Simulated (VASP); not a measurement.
A run of VASP 6.6.1 is set up as follows.

File INCAR:

```
  PREC = Accurate
  ENCUT = 520
  EDIFF = 1E-7
  ISMEAR = 0
  SIGMA = 0.02
  LREAL = False
  LASPH = True
  NELM = 80
  ALGO = Normal
  ISIF = 2
  LWAVE = False
  LCHARG = False
  GGA = PS
```

KPOINTS

```
regular mesh
0
Gamma
  8 8 4
```

The input POSCAR:

```
PbI2
1.0
    4.5550000000      0.0000000000      0.0000000000
   -2.2775000000      3.9447457142      0.0000000000
    0.0000000000      0.0000000000      6.9770000000
Pb I
1 2
Direct
    0.0000000000      0.0000000000      0.0000000000
    0.6666666667      0.3333333333      0.7350000000
    0.3333333333      0.6666666667      0.2650000000
```

KPOINTS_OPT

```
path GMKGALHA,LM,KH
15
line-mode
reciprocal
 0.0000000000  0.0000000000  0.0000000000  G
 0.5000000000  0.0000000000  0.0000000000  M

 0.5000000000  0.0000000000  0.0000000000  M
 0.3333333333  0.3333333333  0.0000000000  K

 0.3333333333  0.3333333333  0.0000000000  K
 0.0000000000  0.0000000000  0.0000000000  G

 0.0000000000  0.0000000000  0.0000000000  G
 0.0000000000  0.0000000000  0.5000000000  A

 0.0000000000  0.0000000000  0.5000000000  A
 0.5000000000  0.0000000000  0.5000000000  L

 0.5000000000  0.0000000000  0.5000000000  L
 0.3333333333  0.3333333333  0.5000000000  H

 0.3333333333  0.3333333333  0.5000000000  H
 0.0000000000  0.0000000000  0.5000000000  A

 0.5000000000  0.0000000000  0.5000000000  L
 0.5000000000  0.0000000000  0.0000000000  M

 0.3333333333  0.3333333333  0.0000000000  K
 0.3333333333  0.3333333333  0.5000000000  H
```

Potentials or basis: VASP PAW PBE potentials, release 64 (Pb_d, I).

Launch:

```console
$ cat potpaw_PBE.64/Pb_d/POTCAR potpaw_PBE.64/I/POTCAR > POTCAR
$ mpirun -np 1 vasp_std > vasp.out
```

**Question.** What does it give for the largest force?

**Answer.** 0.010 eV/Å.

**Question.** What does it give for the pressure?

**Answer.** 0.0 GPa.

**Question.** Predict the band gap along the path.

**Answer.** 2.12 eV, direct.

Stress tensor (GPa, compression positive):
```
0.00 0.00 0.00
0.00 0.00 0.00
0.00 0.00 0.15
```

Caveat: the PAW data sets were made with another functional, which shifts forces and pressure a little; spin-orbit coupling is left out, which as a rule narrows the gap of such compounds by several tenths of an eV; this functional lacks dispersion, which binds the layers, so the pressure and a relaxed spacing across them are unreliable. As with any semilocal functional, this PBEsol gap is likely too small.

The PBEsol band structure behind this (3 atoms in its input) took 3.5 min (wall time) on one MPI rank of Intel Xeon Platinum 8559C (Emerald Rapids). The host was shared with other jobs.
